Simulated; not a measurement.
The system is TiNi.

```
Ni Ti
1.0
     2.73580    0.00000    0.00000
     0.00000    2.73580    0.00000
     0.00000    0.00000    3.58141
Ni Ti
1 1
Direct
  0.00000 0.00000 0.00000
  0.50000 0.50000 0.50000
```

The cell comes from a database or a generator and needn't be the stable form of this composition.

Base run:

- Program: an electronic-structure code
- Functional: PBE
- Potentials or basis: built-in PAW
- Cutoff: 420 eV (not typed: the program's choice for these potentials)
- k mesh: 8 × 8 × 6
- Occupations: fermi-dirac, width 0.05 eV
- Spin: collinear spin, ferromagnetic start
- Starting moments: [0.75, 0.75] μB
- Fixed moment: 1.5 μB

Its results: pressure 3.3 GPa; site moments Ni +0.44; Ti +0.79 μB.

Problem. The run is repeated on the same cell with these changes: fixed moment from 1.5 μB to 4 μB; moments at the start from [0.75, 0.75] to [2.0, 2.0]. What comes out?

Solution. Pressure 22.9 GPa; site moments Ni +1.41; Ti +1.70 μB.

Caveats: the total moment is fixed, so each spin has its own Fermi level; the thresholds are loose for stress.

Of two timed runs behind this (PBE single point; inputs of 2 atoms), the shorter needed 2.3 s of wall time and the longer 3.3 s, on 2 threads of Arm Neoverse V2. The hosts were shared, and the program was a development build.
